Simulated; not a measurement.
How much do the gradients of SiO2 depend on the method?

Cell: a Materials Project structure (computed, not necessarily an observed phase), taken as it stands.

Space group P3_121 (No. 152); a = 4.9150, c = 5.4313 Å, γ = 120.00°.

```
site  Wyckoff  site symmetry       x       y       z
  Si       3a            .2.  0.5311  0.5311  0.0000
   O       6c              1  0.2692  0.4134  0.7849
```

One atom of each set is listed.

First run. Computed with an electronic-structure code: DFT, PBE, plane waves and PAW, scalar-relativistic, 420 eV cutoff, Γ-centred 6×6×5 k-points, Fermi–Dirac smearing 0.01 eV.

```
site  V_zz (10²¹ V/m²)     η
  Si              0.82  0.51
   O              9.25  0.20
```

Second run. The same atoms and settings, except that the functional is r2SCAN and the cutoff is 500 eV.

(1) Given the first result, estimate the second.

Answers

(1) 

```csv
site,V_zz,η,change of V_zz
Si,0.79,0.51,-0.03
O,9.10,0.20,-0.15
```

The largest change of V_zz is on O, from 9.25 to 9.10. In per cent, |V_zz| changes by -4 on Si, -2 on O (all sites that start above 0.5).

For the first run: The calculated pressure of 6 GPa (PBE) comes partly from the unrelaxed atoms: it is 2.1 GPa once they are relaxed in the same cell. The largest force is 0.3 eV/Å, so the atoms aren't at the calculated equilibrium and relaxing them would move these values.

Timing: 3 timed runs behind this (inputs of 9 atoms) took 17 to 44 s of wall time each, on one thread of Arm Neoverse V1. Launch command: `dft run input.yaml --threads 1 --pin off --max-ram 3072MiB --backend cpu --events-out ev --progress --plain --runs-dir out`. The hosts were shared, so the times are rough. The program was a development build.
